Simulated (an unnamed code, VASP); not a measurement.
**ZrO2: VASP beside the unnamed code**

File INCAR:

```
ALGO = Normal ; EDIFF = 1E-7
ENCUT = 520 ; GGA = PE
ISIF = 2 ; ISMEAR = -1
LASPH = T ; LCHARG = F
LMAXMIX = 4 ; LREAL = F
LWAVE = F ; NBANDS = 33
NELM = 60 ; PREC = Accurate
SIGMA = 0.05
```

File KPOINTS:

```
k-points
0
Gamma
  7 7 5
```

Contents of POSCAR:

```
ZrO2
1.0
    3.5961000000      0.0000000000      0.0000000000
    0.0000000000      3.5961000000      0.0000000000
    0.0000000000      0.0000000000      5.1770000000
Zr O
2 4
Direct
    0.5000000000      0.5000000000      0.5000000000
    0.0000000000      0.0000000000      0.0000000000
    0.5000000000      0.0000000000      0.7970000000
    0.5000000000      0.0000000000      0.2970000000
    0.0000000000      0.5000000000      0.7030000000
    0.0000000000      0.5000000000      0.2030000000
```

KPOINTS_OPT

```
path GXMGZRAZ,XR,MA
20
line-mode
reciprocal
 0.0000000000  0.0000000000  0.0000000000  G
 0.0000000000  0.5000000000  0.0000000000  X

 0.0000000000  0.5000000000  0.0000000000  X
 0.5000000000  0.5000000000  0.0000000000  M

 0.5000000000  0.5000000000  0.0000000000  M
 0.0000000000  0.0000000000  0.0000000000  G

 0.0000000000  0.0000000000  0.0000000000  G
 0.0000000000  0.0000000000  0.5000000000  Z

 0.0000000000  0.0000000000  0.5000000000  Z
 0.0000000000  0.5000000000  0.5000000000  R

 0.0000000000  0.5000000000  0.5000000000  R
 0.5000000000  0.5000000000  0.5000000000  A

 0.5000000000  0.5000000000  0.5000000000  A
 0.0000000000  0.0000000000  0.5000000000  Z

 0.0000000000  0.5000000000  0.0000000000  X
 0.0000000000  0.5000000000  0.5000000000  R

 0.5000000000  0.5000000000  0.0000000000  M
 0.5000000000  0.5000000000  0.5000000000  A
```

File input.yaml:

```yaml
crystal:
  lattice:
    - [3.5961, 0.0, 0.0]
    - [0.0, 3.5961, 0.0]
    - [0.0, 0.0, 5.177]
  atoms:
    - { symbol: Zr, position: [0.5, 0.5, 0.5] }
    - { symbol: Zr, position: [0.0, 0.0, 0.0] }
    - { symbol: O, position: [0.5, 0.0, 0.797] }
    - { symbol: O, position: [0.5, 0.0, 0.297] }
    - { symbol: O, position: [0.0, 0.5, 0.703] }
    - { symbol: O, position: [0.0, 0.5, 0.203] }
hamiltonian:
  xc: pbe
  pseudopotentials: { kind: paw }
kpoints:
  mp_grid: { grid: [7, 7, 5] }
  band_path:
    path:
      - [[0.0, 0.0, 0.0], [0.0, 0.5, 0.0], [0.5, 0.5, 0.0], [0.0, 0.0, 0.0], [0.0, 0.0, 0.5], [0.0, 0.5, 0.5], [0.5, 0.5, 0.5], [0.0, 0.0, 0.5]]
      - [[0.0, 0.5, 0.0], [0.0, 0.5, 0.5]]
      - [[0.5, 0.5, 0.0], [0.5, 0.5, 0.5]]
    npoints: 14
scf:
  occupations: { method: fermi_dirac, width: 0.05 }
  n_extra_bands: 15
output:
  forces: true
  stress: true
  eigenvalues: true
  fatbands: false
```

Alike in both runs: task band structure; functional PBE; k mesh 7 × 7 × 5; occupations fermi-dirac, width 0.05 eV; no spin polarisation.

|  | VASP | unnamed code |
| --- | --- | --- |
| version | VASP 6.6.1 | unnamed code |
| potentials or method | VASP PAW PBE potentials, release 64 (Zr_sv, O) | unnamed-code PAW |
| plane-wave cutoff (eV) | 520 | 420 |
| valence electrons in the cell | 48 | 48 |

The unnamed code gave:

| Quantity | Value |
| --- | --- |
| gap on the k mesh at the Fermi level (eV) | 4.02 |
| least direct gap on the mesh (eV) | 4.13 |
| gap along the band path (eV) | 4.01 |
| pressure (GPa) | 5.3 |
| largest component of the traceless stress (GPa) | 0.63 |
| rms of the force components (eV/Å) | 0.019 |

**Question.** Which values does VASP return?

**Answer.** gap on the k mesh at the Fermi level (eV): 4.01; least direct gap on the mesh (eV): 4.12; gap along the band path (eV): 4.00; pressure (GPa): 5.6; largest component of the traceless stress (GPa): 0.57; rms of the force components (eV/Å): 0.012.

Atom by atom the forces differ by 0.008 eV/Å (rms over components).

Caveats: the pressure holds a Pulay correction of +0.7 GPa for the finite cutoff (unnamed code). As with any semilocal functional, this PBE gap is likely too small.

Cost of the runs:

- unnamed code: 1.7 s of wall time on 2 threads of an AMD EPYC 9R45 (Zen 5), started by `dft run input.yaml --threads 2 --pin off --max-ram 5632MiB --backend cpu --events-out ev --progress --plain --runs-dir out`.

Each time is that of a single run on a host shared with other jobs, which can slow it. A time includes anything else that the run computed. The unnamed code was a development build.
